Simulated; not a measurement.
## A series in volume per atom on Te

All results are calculated. Periodic Kohn-Sham DFT of a crystal at fixed atoms; pressure and stress are positive in compression; the energy is the free energy less that of spherical unpolarised free atoms; site moments are those in the method's own spheres, positive along +z.

Cell of the first row (space group C2/m, No. 12):
```
Te
1.0
      4.1477    -2.3228     0.0000
      4.1477     2.3228     0.0000
     -0.1278     0.0000     3.8766
Te
3
Direct
  0.67600 0.67600 0.67500
  0.32400 0.32400 0.32500
  0.00000 0.00000 0.00000
```

Settings of every row: method frozen-core PAW; functional PBE; relativity scalar; k mesh 8x8x8; filling fermi-dirac; smearing width 0.05 eV; wave cutoff 420 eV; paw set soft_2.

Atom start moment: 0 on all atoms.

Limits: no spin-orbit coupling on heavy atoms.

```
row  volume per atom (Å³)  pressure (GPa)
  1                24.898          15.924
  2                25.428          13.525
  3                25.958               ?
  4                26.223          10.354
  5                26.488           9.399
  6                26.752           8.491
  7                27.017           7.627
  8                27.547           6.025
  9                28.077           4.576
```

Question: what pressure should row 3 give?

Worked fit of pressure. Take u = (V_r/V)^(2/3) − 1 with V_r = 26.62 Å³ an atom, which is twice the finite (Eulerian) strain; such expansions in the strain, on which the Birch-Murnaghan equation of state is built, carry the rest volume and the bulk modulus. The shown rows have u = 0.04559, 0.03101, 0.01007, 0.00332, -0.00329, -0.00982, -0.02256, -0.0349. Least squares give pressure = 8.939 + 136.937 × u + 348.23 × u² + 189 × u³ GPa; a parabola predicts inner rows, each left out in turn, worse (root mean square 0.0032 against 0.0015 GPa). The rows lie off it by 0.000, -0.001, 0.001, 0.002, -0.001, -0.001, 0.000, 0.000. The withheld row has u = 0.01693, so the fit gives 8.939 + 136.937 × (0.01693) + 348.23 × (0.01693)² + 189 × (0.01693)³ = 11.358 GPa.

The calculation gave 11.359 GPa. The fit lies 0.001 GPa (0.0088 % of the column's range) below it, one unit of the last digit.

Time and hardware: 9 timed runs behind this (inputs of 3 atoms) took 12 to 51 s of wall time each (median 30 s), on one thread of Arm Neoverse V1 or Intel Xeon Platinum 8488C (Sapphire Rapids). Launch command: `dft run input.yaml --threads 1 --pin off --max-ram 4096MiB --backend cpu --events-out ev --progress --plain --runs-dir out`. The hosts were shared, and the program was a development build.
